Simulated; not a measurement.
## CoSn$_{2}$: how the energy converges with the cutoff

CoSn$_{2}$, P1, a = 5.260 Å, b = 5.209 Å, c = 5.279 Å, α, β, γ = 105.6°, 105.9°, 117.3°. The program: PBEsol, PAW, cutoff varied, Γ-centred 8×8×6 mesh on 6 atoms, Gaussian smearing 0.10 eV; no spin polarisation. Single points at one geometry with displaced atoms, the cutoff alone changed; ΔE is the energy at zero smearing over the run at 600 eV. The runs up to 350 eV lie under the cutoff recommended for these PAW datasets.

| cutoff (eV) | ΔE (meV/atom) |
| --- | --- |
| 200 | 10590.10 |
| 250 | 1680.28 |
| 300 | 210.21 |
| 350 | 19.55 |
| 420 | ? |

Task: Assume ΔE falls exponentially with the cutoff, fit y = ln ΔE against x, the cutoff in eV, to the other rows, and predict the missing value.

Result: y = 9.268, 7.427, 5.348, 2.973. Means x = 275.0, y = 6.2540; Σ(Δx)² = 12500, ΣΔxΔy = -524.1; the slope is their ratio. y = 17.78 − 0.04193 x, a factor of ten per 55 eV. At 420 eV this gives ΔE = 1.18 meV/atom. The run gave 1.82, a ratio of 0.65. Between neighbouring rows the decay runs from a factor of ten per 48 eV to one per 68 eV, so one exponential is only a rough guide.

7 further runs of this set didn't finish or converge.

Cost: 6 runs of about 7.7 core-minutes in all, on Intel Xeon Platinum 8488C (Sapphire Rapids) (shared hosts).